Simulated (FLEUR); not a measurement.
FePbO3: band structure with r2SCAN

Crystal: FePbO3.

```xyz
5
Lattice="3.9475 0.0000 0.0000 0.0000 3.9475 0.0000 0.0000 0.0000 3.9475" Properties=species:S:1:pos:R:3 pbc="T T T"
Pb    0.0000    0.0000    0.0000
Fe    1.9738    1.9738    1.9738
O     0.0000    1.9738    1.9738
O     1.9738    0.0000    1.9738
O     1.9738    1.9738    0.0000
```

Measurements of this composition are mostly on another form, of space group No. 63.

```
Program                  : FLEUR MaX-R8.1 (later development tree)
Task                     : band structure
Functional               : r2SCAN
Potentials or basis      : all-electron
Basis                    : FLAPW
Kmax                     : 5 1/bohr
k mesh                   : 7 × 7 × 7
Occupations              : fermi-dirac, width 0.05 eV
Spin                     : collinear spin, ferromagnetic start
Starting moments         : [0.0, 3.0, 0.0, 0.0, 0.0] μB
Gmax                     : 15.5 1/bohr
Muffin-tin radii         : Pb 2.66, Fe 1.96, O 1.5 bohr
lmax                     : Pb 10, Fe 8, O 8
lnonsphr                 : Pb 10, Fe 8, O 8
Local orbitals a species : Pb 5, Fe 5, O 3
Max iterations           : 80
Mixing factor            : 0.05
Mixer                    : Anderson
Mixer history            : 30
Density convergence      : 0.0001 me/bohr^3
```

| Item | Value |
| --- | --- |
| Band gap along the path | none (metal or under the smearing width) |
| Net moment | 4.01 μB per cell |
| Site moments | Pb +0.02; Fe +3.46; O +0.13 μB |
| Valence electrons inside the program's atomic spheres | Pb 17.79; Fe 13.65; O 4.80 (radii Pb 2.66, Fe 1.96, O 1.5 bohr) |

Levels at the corners of the path, in eV from the Fermi level:
Spin up:
| point | band 26 | band 27 | band 28 | band 29 | band 30 | band 31 | band 32 | band 33 |
| --- | --- | --- | --- | --- | --- | --- | --- | --- |
| Γ | -1.80 | -1.80 | -1.45 | -1.45 | -1.45 | 8.10 | 8.10 | 8.10 |
| X | -1.67 | -1.36 | -1.36 | -0.34 | -0.29 | 3.48 | 6.91 | 6.91 |
| M | -1.32 | -1.32 | -0.68 | -0.37 | 1.98 | 5.52 | 5.52 | 5.69 |
| Γ | -1.80 | -1.80 | -1.45 | -1.45 | -1.45 | 8.10 | 8.10 | 8.10 |
| R | -0.73 | -0.73 | -0.73 | 1.98 | 1.98 | 7.12 | 7.12 | 7.12 |
| X | -1.67 | -1.36 | -1.36 | -0.34 | -0.29 | 3.48 | 6.91 | 6.91 |
| M | -1.32 | -1.32 | -0.68 | -0.37 | 1.98 | 5.52 | 5.52 | 5.69 |
| R | -0.73 | -0.73 | -0.73 | 1.98 | 1.98 | 7.12 | 7.12 | 7.12 |
Spin down:
| point | band 22 | band 23 | band 24 | band 25 | band 26 | band 27 | band 28 | band 29 |
| --- | --- | --- | --- | --- | --- | --- | --- | --- |
| Γ | -1.31 | -1.25 | -1.25 | -1.25 | 0.31 | 0.31 | 0.31 | 1.06 |
| X | -1.53 | -1.02 | -1.02 | 0.14 | 0.31 | 1.06 | 1.61 | 1.61 |
| M | -2.55 | -2.55 | -1.48 | -0.14 | 1.66 | 1.66 | 1.80 | 2.14 |
| Γ | -1.31 | -1.25 | -1.25 | -1.25 | 0.31 | 0.31 | 0.31 | 1.06 |
| R | -4.73 | -0.19 | -0.19 | -0.19 | 1.66 | 1.66 | 1.66 | 4.62 |
| X | -1.53 | -1.02 | -1.02 | 0.14 | 0.31 | 1.06 | 1.61 | 1.61 |
| M | -2.55 | -2.55 | -1.48 | -0.14 | 1.66 | 1.66 | 1.80 | 2.14 |
| R | -4.73 | -0.19 | -0.19 | -0.19 | 1.66 | 1.66 | 1.66 | 4.62 |

Core levels (eV from the Fermi level):
| atom | levels |
| --- | --- |
| 1 Pb | 1s1/2 -87980.1, 2s1/2 -15717.9, 2p1/2 -15090.9, 2p3/2 -12901.0, 3s1/2 -3768.5, 3p1/2 -3486.2, 3p3/2 -2997.6, 4s1/2 -849.0, 3d3/2 -2535.1, 3d5/2 -2431.2, 4p1/2 -726.9, 4p3/2 -607.3, 4d3/2 -408.9, 4d5/2 -386.5, 4f5/2 -129.7, 4f7/2 -124.7, 5s1/2 -137.9 |
| 2 Fe | 1s1/2 -6993.2, 2s1/2 -815.6, 2p1/2 -702.2, 2p3/2 -689.7 |
| 3 O | 1s1/2 -504.9 |
| 4 O | 1s1/2 -504.9 |
| 5 O | 1s1/2 -504.9 |

Run time: 13 min on 1 thread of Intel(R) Xeon(R) Platinum 8488C (Sapphire Rapids), on a shared host, peak memory 0.18 GiB.

Caveat: the meta-GGA is that of a development version, with a GGA for the radial functions and cores and without core tails; spin-orbit coupling is left out, which moves the levels of the heavy elements; a cell with one magnetic atom can't hold antiferromagnetic order, which such compounds often take; semilocal functionals often make such compounds metallic where correlation or magnetic order opens a gap, which also shifts bond lengths.
